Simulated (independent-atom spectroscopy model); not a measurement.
# Microprobe k-ratios of NaBi

Material: NaBi, density 6.826 g/cm³ (from a DFT-relaxed cell). Simulated microprobe data: single-scattering Monte Carlo (8000 tracks, Dirac elastic cross sections, Joy-Luo stopping), k-ratios against notional pure-element standards, absorption on the way out, no fluorescence or Coster-Kronig feeding. H to Be give no line.

Beam 10 keV at normal incidence, take-off angle 40°.

| line | mass share (%) | k-ratio | k / mass fraction | escaping fraction | mean depth (nm) |
| --- | --- | --- | --- | --- | --- |
| Na Kα | 9.9 | 0.0850 | 0.86 | 0.54 | 150 |
| Bi Mα | 90.1 | 0.849 | 0.94 | 0.89 | 130 |

Run: 0.41 s of CPU time on 1 thread of Intel(R) Xeon(R) Processor @ 2.60GHz (shared host), peak memory 0.87 GiB. The time includes the standards where they had not yet been cached.
